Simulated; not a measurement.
How much do the gradients of KHO depend on the method?

Cell: a Materials Project structure (computed, not necessarily an observed phase).

Space group P2_1/c (No. 14); a = 5.6468, b = 3.9683, c = 7.8519 Å, β = 112.62°.

| site | Wyckoff | site symmetry | x | y | z |
| --- | --- | --- | --- | --- | --- |
| K | 4e | 1 | 0.7203 | 0.2464 | 0.4348 |
| H | 4e | 1 | 0.0664 | 0.3875 | 0.2656 |
| O | 4e | 1 | 0.2074 | 0.2289 | 0.2874 |

One atom of each set is listed.

First run. Level of theory: DFT, PBE, plane waves and PAW, scalar-relativistic, 420 eV cutoff, Γ-centred 5×6×3 k-points, Fermi–Dirac smearing 0.02 eV.

```tsv
site	V_zz (10²¹ V/m²)	η
K	-1.34	0.44
H	3.83	0.01
O	11.42	0.08
```

Second run. The same atoms and settings, except that the functional is r2SCAN and the cutoff is 500 eV.

(1) Given the first result, estimate the second.

Answers

(1) 

| site | V_zz | η | change of V_zz |
| --- | --- | --- | --- |
| K | -1.41 | 0.48 | -0.07 |
| H | 3.76 | 0.01 | -0.07 |
| O | 12.01 | 0.06 | +0.59 |

The largest change of V_zz is on O, from 11.42 to 12.01. In per cent, |V_zz| changes by +5 on K, -2 on H, +5 on O (all sites that start above 0.5).

For the first run: The largest force is 0.3 eV/Å, so the atoms aren't at the calculated equilibrium and relaxing them would move these values.

Of two timed runs behind this (inputs of 12 atoms), the shorter took 24 s of wall time and the longer 34 s, on one thread of Intel Xeon Platinum 8375C (Ice Lake). Launch command: `dft run input.yaml --threads 1 --pin off --max-ram 2560MiB --backend cpu --events-out ev --progress --plain --runs-dir out`. The hosts were shared with other jobs. The program was a development build.
